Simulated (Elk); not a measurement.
# Compton profiles of Se (Pm-3m)

```yaml
crystal:
  lattice:
    - [2.81056, 0.00000, 0.00000]
    - [0.00000, 2.81056, 0.00000]
    - [0.00000, 0.00000, 2.81056]
  atoms:
    - { symbol: Se, position: [0.00000, 0.00000, 0.00000] }
```

Level of theory, where no other is named: LDA, all-electron APW+lo in Elk 11.2.3 with local patches, scalar-relativistic. k mesh 10×10×10, Fermi-Dirac smearing of 0.054 eV, RKmax 7.5. Cell and positions are as listed in the database, not relaxed. This phase needn't be the one found at ambient conditions.

The momentum density of the 16 electrons in bands (cores left out) is summed up to 8 bohr⁻¹ and integrated over planes: J(p) = ∬ ρ(p) d²p⊥, in electrons a cell per bohr⁻¹, impulse approximation, no correlation correction.

(1) What are the directional profiles (Cartesian directions)?

(2) How many electrons have |p| along the first direction under 4 bohr⁻¹?

Answers

(1) 

```
p (bohr⁻¹)  J[100]  J[110]  J[111]
      0.00   4.680   4.706   4.631
      0.25   4.527   4.521   4.599
      0.50   3.885   3.958   3.914
      0.75   3.078   2.997   2.908
      1.00   1.980   1.869   1.908
      1.25   1.228   1.347   1.369
      1.50   1.229   1.202   1.204
      1.75   1.134   1.124   1.121
      2.00   1.067   1.058   1.057
      2.25   0.977   0.994   0.994
      2.50   0.913   0.925   0.922
      2.75   0.850   0.844   0.846
      3.00   0.776   0.767   0.769
      3.25   0.702   0.692   0.690
      3.50   0.600   0.615   0.616
      3.75   0.540   0.543   0.545
      4.00   0.480   0.479   0.478
```

(2) Twice the area under J[100] is 13.03 (the cutoff trims the planes, and the coarse grid in p adds an error of a per cent or so) of 16; the rest lies at higher momentum, in the tails that orthogonality to the cores and any tightly bound shells give, or beyond the cutoff.

Keep in mind: this read-out of Elk was held against a second program or published values on a few crystals only; momentum cutoff trims the tails of tight shells; anisotropy of a metal carries mesh noise.

Time and hardware: the Elk run behind this took 22 s on one thread of Arm Neoverse V2. The command was `OMP_NUM_THREADS=1 elk`. The host was shared, so the time is rough.
